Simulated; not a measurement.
# LuBi: convergence with the PAW cutoff

An exercise on one series of results from a longer session: the logs are not shown, and one member is left open.

Program: an electronic-structure code. Level of theory: DFT, LDA, PAW with the program's default frozen-core files, scalar-relativistic. These are calculated values, not measurements.

### The structure to begin with

The structure is cubic, space group Fm-3m (No. 225). The conventional cell has a = 6.204 Å, b = 6.204 Å, c = 6.204 Å, α = 90.00°, β = 90.00°, γ = 90.00°. Lu (site symmetry m-3m) is surrounded by 6 Bi at 3.10 Å. Around Bi (site symmetry m-3m) lie 6 Lu at 3.10 Å.

Coordinates:

```
CELL_PARAMETERS angstrom
0.00000 3.10197 3.10197
3.10197 0.00000 3.10197
3.10197 3.10197 0.00000
ATOMIC_POSITIONS crystal
Lu 0.50000 0.50000 0.50000
Bi 0.00000 0.00000 0.00000
```

Structure from a Materials Project entry, not relaxed further.

Atoms are numbered in the order of the input: Lu1, Bi2.

Set-up of the first run:

input.yaml

```yaml
crystal:
  lattice:
    - [0.0, 3.1019669897, 3.1019669897]
    - [3.1019669897, 0.0, 3.1019669897]
    - [3.1019669897, 3.1019669897, 0.0]
  atoms:
    - { symbol: Lu, position: [0.5, 0.5, 0.5] }
    - { symbol: Bi, position: [0.0, 0.0, 0.0] }
kpoints:
  mp_grid: { grid: [9, 9, 9] }
scf:
  occupations: { method: fermi_dirac, width: 0.05 }
hamiltonian:
  xc: lda
  pseudopotentials: { kind: paw }
output:
  forces: true
  stress: true
  eigenvalues: true
  efg: { contact_densities: true }
basis:
  ecutwfc: 150
```

Among the steps run: With PAW files, cutoff 150 eV; With PAW files, cutoff 250 eV; With PAW files, cutoff 300 eV; With PAW files, cutoff 350 eV; With PAW files, cutoff 500 eV.

One table of the session follows, with a row left open; its other results are not shown here.

It belongs to the step «The sweep in one table». 

```
cutoff (eV)  pressure (GPa)
        150          -20.86
        250               ?
        300           -3.87
        350           -4.01
        500           -4.01
```

**Question.** Estimate the row for cutoff (eV) = 250.

Worked estimate for «pressure (GPa)». A straight line through the neighbours (150, -20.86) and (300, -3.87) gives -20.86 + (-3.87 + 20.86) × (250 − 150) / (300 − 150) = -9.53; a parabola fitted to 3 rows on both sides gives -6.63.

**Answer.** pressure (GPa): -3.42. In «pressure (GPa)» the line misses by -6.11 and the parabola by -3.21.

Energies are those extrapolated to zero smearing.

To keep in mind: Warnings in the runs' records: gradients without spin orbit, cutoff below recommended.

Cost: 5 timed runs behind this (inputs of 2 atoms) needed 2.4 to 3.9 s of wall time each (median 3 s), on one thread (processor not recorded). The program was a development build.
